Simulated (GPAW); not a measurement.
AlPt:

```
Pt Al
1.0
     3.09155    0.00000    0.00000
     0.00000    3.09155    0.00000
     0.00000    0.00000    3.09155
Pt Al
1 1
Direct
  0.50000 0.50000 0.50000
  0.00000 0.00000 0.00000
```

Measurements of this composition are mostly on another form, of space group No. 198.

* Program: GPAW 26.7.0
* Task: relaxation of cell and atoms
* Functional: PBEsol
* Dispersion: D3
* Potentials or basis: PAW data sets generated in the run's folder for this functional
* Cutoff: 600 eV
* Basis: pw
* k mesh: 9 × 9 × 9
* Occupations: fermi-dirac, width 0.05 eV
* Spin: no spin polarisation

At the start: pressure -9.9 GPa; volume 14.77 Å³/atom.

Problem. How do energy, volume and symmetry change on relaxing?

Solution. Over 4 steps the energy falls by 25.3 meV/atom and the volume is 14.00 Å³/atom (-5.3 %); space group Pm-3m (No. 221, to 0.05 Å).

The path:
```
step  energy change (eV)  largest force (eV/Å)  pressure (GPa)  volume (Å³)
   1              0.0000                0.0000           -9.91        29.55
   2             -0.0297                0.0000           -6.62        28.97
   3             -0.0504                0.0000            0.58        27.92
   4             -0.0506                0.0000           -0.03        28.00
```

Final structure:
```xyz
2
Lattice="3.0364 0.0000 0.0000 0.0000 3.0364 0.0000 0.0000 0.0000 3.0364" Properties=species:S:1:pos:R:3 pbc="T T T"
Pt    1.5182    1.5182    1.5182
Al    0.0000    0.0000    0.0000
```

Caveat: the real-space grid changes only in steps as the cell moves; pairwise dispersion overbinds metals, which lowers pressure and volume.

Cost: the PBEsol+D3 cell relaxation behind this (2 atoms in its input) took 29 s of wall time on one thread of Intel Xeon 6975P-C (Granite Rapids). The host was shared, so the time is rough.
